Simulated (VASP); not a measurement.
# ZrSe2 (P-3m1) in VASP: a series of runs, part 2 of 2

VASP 6.6.1.

## (4) Dielectric tensor, PBE

Input file INCAR:

```
ALGO = Normal
EDIFF = 1E-8
ENCUT = 250
GGA = PE
ISIF = 2
ISMEAR = 0
LASPH = True
LCHARG = False
LEPSILON = True
LREAL = False
LWAVE = False
NELM = 100
PREC = Accurate
SIGMA = 0.01
```

Input file KPOINTS:

```
k-points
0
Gamma
  6 6 4
```

Input file POSCAR:

```
ZrSe2
1.0
    3.7980000000      0.0000000000      0.0000000000
   -1.8990000000      3.2891644836      0.0000000000
    0.0000000000      0.0000000000      6.1920000000
Zr Se
1 2
Direct
    0.0000000000      0.0000000000      0.0000000000
    0.6666666667      0.3333333333      0.7500000000
    0.3333333333      0.6666666667      0.2500000000
```

Potentials or basis: VASP PAW PBE potentials, release 64 (Zr_sv, Se).

Command:

```
> cat potpaw_PBE.64/Zr_sv/POTCAR potpaw_PBE.64/Se/POTCAR > POTCAR
> mpirun -np 1 vasp_std > vasp.out
```

OUTCAR:

```text
EDIFF = 1E-8
   ENCUT = 250
   GGA = PE
   ISIF = 2
   ISMEAR = 0
   LASPH = True
   LEPSILON = True
   LREAL = False
   NELM = 100
   PREC = Accurate

 Found     24 irreducible k-points:

 Following reciprocal coordinates:
            Coordinates               Weight
  0.000000  0.000000  0.000000      1.000000
  0.166667  0.000000  0.000000      6.000000
  0.333333 -0.000000  0.000000      6.000000
  0.500000 -0.000000  0.000000      3.000000
  0.166667  0.166667  0.000000      6.000000
  0.333333  0.166667  0.000000     12.000000
   k-points           NKPTS =     24   k-points in BZ     NKDIM =     24   number of bands    NBANDS=     16
   number of dos      NEDOS =    301   number of ions     NIONS =      3
   total plane-waves  NPLWV =  12800
   dimension x,y,z NGX =    20 NGY =   20 NGZ =   32
   dimension x,y,z NGXF=    40 NGYF=   40 NGZF=   64
   ions per type =               1   2
   NGX,Y,Z   is equivalent  to a cutoff of   8.75,  8.75,  8.59 a.u.
   NGXF,Y,Z  is equivalent  to a cutoff of  17.51, 17.51, 17.18 a.u.
 SYSTEM =  unknown system
   PREC   = accura    normal or accurate (medium, high low for compatibility)
   ISTART =      0    job   : 0-new  1-cont  2-samecut
   ICHARG =      2    charge: 1-file 2-atom 10-const
   ISPIN  =      1    spin polarized calculation?
[... 229 lines left out ...]

  energy without entropy =       -1.45644901

------------------------ aborting loop because EDIFF is reached ----------------------------------------

 PIEZOELECTRIC TENSOR FIELD DIRECTION 3  (e Angst)
 -----------------------------------------------------------------------------
    -0.00146 -0.00000  0.00000           ( -0.00003  0.00000  0.00000)
     0.00000 -0.00146  0.00000           (  0.00000 -0.00003  0.00000)
    -0.00000 -0.00000  0.00805           (  0.00000 -0.00000  0.00002)

 PIEZOELECTRIC TENSOR FIELD DIRECTION 3  (C/m^2)
 -----------------------------------------------------------------------------
    -0.00030 -0.00000  0.00000
     0.00000 -0.00030  0.00000
    -0.00000 -0.00000  0.00167

 MACROSCOPIC STATIC DIELECTRIC TENSOR (including local field effects in DFT)
 ------------------------------------------------------
          21.454374    -0.000000     0.000000
          -0.000000    21.454374    -0.000000
          -0.000000    -0.000000     7.319972
 ------------------------------------------------------

 PIEZOELECTRIC TENSOR (including local field effects)  for field in x, y, z        (e  Angst)
          XX          YY          ZZ          XY          YZ          ZX
  --------------------------------------------------------------------------------
  x     0.00000     0.00000     0.00000     0.00000     0.00000     0.00000
  y     0.00000     0.00000     0.00000     0.00000     0.00000     0.00000
  z     0.00000     0.00000     0.00000     0.00000     0.00000     0.00000

 PIEZOELECTRIC TENSOR (including local field effects)  for field in x, y, z        (C/m^2)
          XX          YY          ZZ          XY          YZ          ZX
  --------------------------------------------------------------------------------
  x     0.00000     0.00000     0.00000     0.00000     0.00000     0.00000
  y     0.00000     0.00000     0.00000     0.00000     0.00000     0.00000
  z     0.00000     0.00000     0.00000     0.00000     0.00000     0.00000

 BORN EFFECTIVE CHARGES (including local field effects) (in |e|, cummulative output)
 ---------------------------------------------------------------------------------
 ion    1
    1     9.45529     0.00000     0.00000
    2     0.00000     9.45529     0.00000
    3     0.00000     0.00000     2.01836
 ion    2
    1    -4.72765     0.00000     0.00000
    2     0.00000    -4.72765     0.00000
    3     0.00000     0.00000    -1.00918
 ion    3
    1    -4.72765     0.00000     0.00000
    2     0.00000    -4.72765     0.00000
    3     0.00000     0.00000    -1.00918
```

OSZICAR:

```text
N       E                     dE             d eps       ncg     rms          rms(c)
DAV:   1     0.990768242325E+02    0.99077E+02   -0.81613E+03   832   0.789E+02
DAV:   2    -0.166717038440E+02   -0.11575E+03   -0.11496E+03  1032   0.225E+02
[... 12 lines left out ...]
RMM:  15    -0.145646258135E+01    0.86165E-05   -0.45815E-06  1748   0.168E-03    0.430E-04
RMM:  16    -0.145644795458E+01    0.14627E-04    0.10835E-05  1700   0.975E-04    0.185E-04
RMM:  17    -0.145644810745E+01   -0.15287E-06   -0.10418E-05  1605   0.586E-04    0.799E-05
RMM:  18    -0.145644934343E+01   -0.12360E-05    0.32018E-05  1427   0.381E-04    0.479E-05
RMM:  19    -0.145644909096E+01    0.25247E-06   -0.84823E-06  1126   0.242E-04    0.269E-05
RMM:  20    -0.145644862494E+01    0.46602E-06   -0.10558E-05   922   0.181E-04    0.206E-05
RMM:  21    -0.145644901024E+01   -0.38530E-06   -0.67572E-06   822   0.146E-04    0.607E-06
```

These settings aren't checked as converged: the numbers below hold their error.

What came out:

```yaml
Band_gap_on_the_k_mesh: 0.37 eV, indirect (least direct gap 1.04 eV)
Electronic_dielectric_tensor_diagonal: 21.45, 21.45, 7.32
Born_charges_mean_of_the_diagonal: Zr +6.98; Se -3.49 e
```

Caveat: the gap is small at this level, which inflates the dielectric constant.

## (5) Dielectric tensor, PBE

INCAR, as its differences from that of step 4:

```diff
@@ -2,3 +2,3 @@
 EDIFF = 1E-8
-ENCUT = 250
+ENCUT = 350
 GGA = PE
```

Input file KPOINTS:

```
k-points
0
Gamma
  5 5 3
```

POSCAR is that of step 4.

Potentials or basis: VASP PAW PBE potentials, release 64 (Zr_sv, Se).

Command:

```
> cat potpaw_PBE.64/Zr_sv/POTCAR potpaw_PBE.64/Se/POTCAR > POTCAR
> mpirun -np 1 vasp_std > vasp.out
```

OUTCAR:

```text
EDIFF = 1E-8
   ENCUT = 350
   GGA = PE
   ISIF = 2
   ISMEAR = 0
   LASPH = True
   LEPSILON = True
   LREAL = False
   NELM = 100
   PREC = Accurate

 Found     12 irreducible k-points:

 Following reciprocal coordinates:
            Coordinates               Weight
  0.000000  0.000000  0.000000      1.000000
  0.200000 -0.000000  0.000000      6.000000
  0.400000 -0.000000  0.000000      6.000000
  0.200000  0.200000  0.000000      6.000000
  0.400000  0.200000  0.000000      6.000000
  0.000000  0.000000  0.333333      2.000000
   k-points           NKPTS =     12   k-points in BZ     NKDIM =     12   number of bands    NBANDS=     16
   number of dos      NEDOS =    301   number of ions     NIONS =      3
   total plane-waves  NPLWV =  23040
   dimension x,y,z NGX =    24 NGY =   24 NGZ =   40
   dimension x,y,z NGXF=    48 NGYF=   48 NGZF=   80
   ions per type =               1   2
   NGX,Y,Z   is equivalent  to a cutoff of  10.51, 10.51, 10.74 a.u.
   NGXF,Y,Z  is equivalent  to a cutoff of  21.01, 21.01, 21.48 a.u.
 SYSTEM =  unknown system
   PREC   = accura    normal or accurate (medium, high low for compatibility)
   ISTART =      0    job   : 0-new  1-cont  2-samecut
   ICHARG =      2    charge: 1-file 2-atom 10-const
   ISPIN  =      1    spin polarized calculation?
   LNONCOLLINEAR =      F non collinear calculations
[... 230 lines left out ...]
  energy without entropy =       -1.49407500

------------------------ aborting loop because EDIFF is reached ----------------------------------------

 PIEZOELECTRIC TENSOR FIELD DIRECTION 3  (e Angst)
 -----------------------------------------------------------------------------
    -0.00178  0.00000  0.00000           ( -0.00002 -0.00000  0.00000)
     0.00000 -0.00178 -0.00000           (  0.00000 -0.00002  0.00000)
    -0.00000  0.00000  0.01019           (  0.00000  0.00000  0.00003)

 PIEZOELECTRIC TENSOR FIELD DIRECTION 3  (C/m^2)
 -----------------------------------------------------------------------------
    -0.00037  0.00000  0.00000
     0.00000 -0.00037 -0.00000
    -0.00000  0.00000  0.00211

 MACROSCOPIC STATIC DIELECTRIC TENSOR (including local field effects in DFT)
 ------------------------------------------------------
          25.017704    -0.000000     0.000000
           0.000000    25.017704     0.000000
           0.000000     0.000000     7.464447
 ------------------------------------------------------

 PIEZOELECTRIC TENSOR (including local field effects)  for field in x, y, z        (e  Angst)
          XX          YY          ZZ          XY          YZ          ZX
  --------------------------------------------------------------------------------
  x     0.00000     0.00000     0.00000     0.00000     0.00000     0.00000
  y     0.00000     0.00000     0.00000     0.00000     0.00000     0.00000
  z     0.00000     0.00000     0.00000     0.00000     0.00000     0.00000

 PIEZOELECTRIC TENSOR (including local field effects)  for field in x, y, z        (C/m^2)
          XX          YY          ZZ          XY          YZ          ZX
  --------------------------------------------------------------------------------
  x     0.00000     0.00000     0.00000     0.00000     0.00000     0.00000
  y     0.00000     0.00000     0.00000     0.00000     0.00000     0.00000
  z     0.00000     0.00000     0.00000     0.00000     0.00000     0.00000

 BORN EFFECTIVE CHARGES (including local field effects) (in |e|, cummulative output)
 ---------------------------------------------------------------------------------
 ion    1
    1    10.87946     0.00000     0.00000
    2     0.00000    10.87946     0.00000
    3    -0.00000     0.00000     2.11388
 ion    2
    1    -5.43973     0.00000     0.00000
    2     0.00000    -5.43973    -0.00000
    3    -0.00000     0.00000    -1.05694
 ion    3
    1    -5.43973     0.00000     0.00000
    2     0.00000    -5.43973    -0.00000
    3    -0.00000     0.00000    -1.05694
```

stdout:

```text
POSCAR found type information on POSCAR ZrSe
 POSCAR found :  2 types and       3 ions
 scaLAPACK will be used
 LDA part: xc-table for (Slater+PW92), standard interpolation
 POSCAR, INCAR and KPOINTS ok, starting setup
 FFT: planning ... GRIDC
 FFT: planning ... GRID_SOFT
 FFT: planning ... GRID
 WAVECAR not read
 entering main loop
 Linear response reoptimize wavefunctions to high precision
 Linear response G [H, r] |phi>, progress :
  Direction:   1
 Linear response G [H, r] |phi>, progress :
  Direction:   2
 Linear response G [H, r] |phi>, progress :
  Direction:   3
 Linear response to external field (no local field effect), progress :
  Direction:   1
 dielectric tensor                  component  1 :    26.018    -5.810     0.532
 Linear response to external field (no local field effect), progress :
  Direction:   2
 dielectric tensor                  component  2 :    -5.810    26.292    -1.385
 Linear response to external field (no local field effect), progress :
  Direction:   3
 dielectric tensor                  component  3 :     0.532    -1.385    10.776
 Linear response to external field, progress :
  Direction:   1
 dielectric tensor                  component  1 :    25.018    -5.560     1.023
 Linear response to external field, progress :
  Direction:   2
 dielectric tensor                  component  2 :    -5.557    25.018     0.000
 Linear response to external field, progress :
  Direction:   3
 dielectric tensor                  component  3 :     0.116    -1.123     7.464
 Born effective charges drift removed
```

Hardware: 1 thread of Intel Xeon 6975P-C (Granite Rapids), shared host.

The run converged, but some of its settings lie outside the range that counts as converged, so its numbers aren't taken as properties of the crystal.

What came out:

```yaml
Band_gap_on_the_k_mesh: 0.44 eV, indirect (least direct gap 1.03 eV)
Electronic_dielectric_tensor_diagonal: 25.02, 25.02, 7.46
Born_charges_mean_of_the_diagonal: Zr +7.96; Se -3.98 e
```

Caveat: the gap is small at this level, which inflates the dielectric constant; an odd mesh through Γ misses points on the zone boundary, where band edges often lie.

## (6) Against experiment

Step 2. Against the measured gap of ZrSe2, 1.2 eV (indirect; quoted in “Stress-Tuned Optical Transitions in Layered 1T-MX2 (M= Hf, Zr, Sn; X= S, Se) Crystals”, 2022, arxiv:2210.12074), the calculated 0.37 eV is off by -0.83 eV. Spin-orbit coupling on Se, Zr is left out. The value is that of PBE on a finite k mesh, which can miss the band edges, without temperature or zero-point motion. Semilocal functionals fall short of measured gaps as a rule.
